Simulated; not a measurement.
An input for the program (TiS2):

File input.yaml:

```yaml
crystal:
  lattice: { a: 3.45689989, b: 3.45689989, c: 5.7699428, alpha: 90.0, beta: 90.0, gamma: 120.0 }
  space_group: 164
  reduce_to_primitive: true
  atoms:
    - { symbol: Ti, wyckoff: "1a", position: [0.0, 0.0, 0.0] }
    - { symbol: S, wyckoff: "2d", position: [0.6666666667, 0.3333333333, 0.75] }
hamiltonian:
  xc: pbesol
  pseudopotentials: { kind: paw, source: jth }
  dispersion: d3bjatm
kpoints:
  mp_grid: { grid: [9, 9, 5] }
scf:
  occupations: { method: methfessel_paxton, width: 0.01 }
  n_extra_bands: 7
output:
  forces: true
  stress: true
  eigenvalues: true
  dos: { projected: false, de: 0.05, nscf_kmesh: { grid: [14, 14, 8] } }
```

Potentials or basis: JTH PAW.

Run with:

```console
$ dft run input.yaml --threads 2 --pin off --max-ram 5120MiB --backend cpu --events-out ev --progress --plain --runs-dir out
```

Problem. Does this run start?

Solution. The run stopped without a result. It printed:

Output:

```text
Error: inconsistent input (hamiltonian.pseudopotentials.source, hamiltonian.xc, hamiltonian.pseudopotentials.xc_functional): this build's library has no table of `source: jth` for `kind: paw` and the PBEsol files: it has one for `kind: paw` and the PBE files, or for `kind: paw` and the LDA files. Leave `source` out
```

Run time: the run behind this (3 atoms in its input) lasted 0.03 s of wall time on 2 threads of Intel Xeon Platinum 8488C (Sapphire Rapids). The host was shared with other jobs. The program was a development build.
